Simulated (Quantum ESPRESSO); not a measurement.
BaO, 2 atoms in the cell. Symmetry: Fm-3m, No. 225, cubic system. The conventional cell has a = 5.500 Å, b = 5.500 Å, c = 5.500 Å, α = 90.00°, β = 90.00°, γ = 90.00°. Ba (site symmetry m-3m) is surrounded by 6 O at 2.75 Å. O (site symmetry m-3m) has 6 Ba at 2.75 Å as nearest neighbours. 

| Property | Result |
| --- | --- |
| Program | Quantum ESPRESSO 7.5 |
| Task | dielectric tensor |
| Functional | BLYP |
| Potentials or basis | PseudoDojo 0.4.1 SR PBE standard |
| Cutoff | 1143 eV |
| Density cutoff | 4572 eV |
| k mesh | 6 × 6 × 6, shifted |
| Occupations | fermi-dirac, width 0.05 eV |
| Spin | no spin polarisation |
| Mixing beta | 0.5 |
| Most SCF iterations | 120 |
| SCF threshold | 4e-10 Ry |

Potentials or basis: PseudoDojo 0.4.1 SR PBE standard.

Launch:

```bash
$ OMP_NUM_THREADS=1 pw.x -in pw.in > pw.out
$ OMP_NUM_THREADS=1 pw.x -in gamma.in > gamma.out
$ OMP_NUM_THREADS=1 pw.x -in scf2.in > scf2.out
$ OMP_NUM_THREADS=1 ph.x -in ph.in > ph.out
```

Hardware: 1 thread of AMD EPYC 7R43 64-Core Processor (Zen 3) (shared host).

Problem. Estimate the wall time of this run.

Solution. Run time: 3.7 min on 1 thread of AMD EPYC 7R43 64-Core Processor (Zen 3), on a shared host, peak memory 0.08 GiB. Counts: scf iterations 18, k pools 1, bands 14, k points 28, g dense 29123.
